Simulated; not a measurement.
A 3-atom cell of Cu2Se started from a crystallographic database was relaxed with 5 functionals, cell and atoms free, the symmetry of the start kept (meshes: PBE 8×8×8, r2SCAN 8×8×8, PBEsol 8×8×8, LDA 8×8×8, HSE06 6×6×6). No spin polarisation and no zero-point or thermal motion.

The PBEsol result:
```
Cu Se
1.0
     0.00000    2.84586    2.84586
     2.84586    0.00000    2.84586
     2.84586    2.84586    0.00000
Cu Se
2 1
Direct
  0.25000 0.25000 0.25000
  0.50000 0.50000 0.50000
  0.00000 0.00000 0.00000
```

Space group F-43m (No. 216), cubic; a = 5.692 Å in the conventional setting, 15.37 Å³ an atom. Cu is surrounded by 4 Cu at 2.46 Å and 4 Se at 2.46 Å; Cu is surrounded by 4 Cu at 2.46 Å and 6 Se at 2.85 Å; Se is surrounded by 10 Cu at 2.46–2.85 Å.

**Question.** Order the functionals by the relaxed volume, smallest first.
A. PBEsol
B. r2SCAN
C. PBE
D. HSE06
E. LDA

**Answer.** E (14.84 Å³/atom), A (15.37 Å³/atom), B (15.75 Å³/atom), D (16.10 Å³/atom), C (16.29 Å³/atom).

**Question.** How does the cell change with HSE06?

**Answer.** a = 5.781 Å; the volume differs by +4.8 % from PBEsol's. Cu has 4 Cu at 2.50 Å and 4 Se at 2.50 Å; Cu has 4 Cu at 2.50 Å and 6 Se at 2.89 Å; Se has 10 Cu at 2.50–2.89 Å.

**Question.** How does the cell change with r2SCAN?

**Answer.** a = 5.739 Å; the volume differs by +2.5 % from PBEsol's. Around Cu lie 4 Cu at 2.49 Å and 4 Se at 2.49 Å; around Cu lie 4 Cu at 2.49 Å and 6 Se at 2.87 Å; around Se lie 10 Cu at 2.49–2.87 Å.

**Question.** Held at the r2SCAN cell, what mean stress do LDA and PBE find, and does its sign point to their own minimum?

**Answer.** Yes. LDA -6.10 GPa, and its relaxed volume is -5.8 % from r2SCAN's; PBE +3.20 GPa, and its relaxed volume is +3.4 % from r2SCAN's. Compression counts positive, so a positive stress asks for a larger cell.

The cell is metallic with PBE, r2SCAN, PBEsol, LDA, HSE06, and these meshes limit the relaxed cells of a metal.

Wall-clock times with 3 atoms in the input: LDA single point, 2.9 s; PBE band structure, 4.8 s; PBE relaxation, 8.3 s; PBEsol relaxation, 10 s; LDA relaxation, 11 s; r2SCAN relaxation, 25 s; HSE06 relaxation, 2.4 min. They ran on 2 threads of Arm Neoverse V1. Launch command: `dft run input.yaml --threads 2 --pin off --max-ram 2211MiB --backend cpu --events-out ev --progress --plain --runs-dir out`. Each time covers all that its run computed. The hosts were shared with other jobs. The program was a development build.
